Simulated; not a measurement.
The system is NiPt.

```
Pt Ni
1.0
     2.70994    0.00000    0.00000
     0.00000    2.70994    0.00000
     0.00000    0.00000    3.57832
Pt Ni
1 1
Direct
  0.00000 0.00000 0.00000
  0.50000 0.50000 0.50000
```

The cell comes from a database or a generator and needn't be the stable form of this composition.

* Program: an electronic-structure code
* Task: relaxation of cell and atoms
* Functional: PBE0
* Potentials or basis: built-in PAW
* Cutoff: 420 eV (not typed: the program's choice for these potentials)
* k mesh: 5 × 5 × 4
* Occupations: fermi-dirac, width 0.05 eV
* Spin: collinear spin, ferromagnetic start
* Starting moments: [0.0, 1.0] μB

At the start: volume 13.14 Å³/atom.

Problem. How do energy, volume and symmetry change on relaxing?

Solution. It ends after 8 steps and the volume is 13.78 Å³/atom (+4.9 %); space group P4/mmm (No. 123, to 0.05 Å); moment 1.78 μB per cell.

The path:
```tsv
step	energy change (eV)	largest force (eV/Å)	volume (Å³)
1	0.0000	0.0000	26.28
2	-0.0509	0.0000	27.65
3	-0.0829	0.0000	27.74
4	-0.0865	0.0000	27.48
5	-0.0866	0.0000	27.57
6	-0.0873	0.0000	27.57
7	-0.0874	0.0000	27.56
8	-0.0873	0.0000	27.56
```

Final structure:
```
Pt Ni
1.0
     2.84414    0.00000    0.00000
     0.00000    2.84414    0.00000
     0.00000    0.00000    3.40693
Pt Ni
1 1
Direct
  0.00000 0.00000 0.00000
  0.50000 0.50000 0.50000
```

Caveat: the k mesh is coarse (spacing up to 0.46 Å⁻¹), so the values aren't converged, least of all with exact exchange; the magnetic or orbital state may not be the lowest; the plane-wave basis is chosen anew once the cell has moved, so the energies of steps on either side of that aren't comparable; the PAW data sets come from PBE, with cores solved anew for the run's functional, which leaves a small shift of forces and pressure.

Time and hardware: the PBE0 cell relaxation behind this (2 atoms in its input) took 1.9 min on one NVIDIA H100 GPU, with 2 threads of AMD EPYC 7R13 (Zen 3). The host was shared with other jobs. The program was a development build.
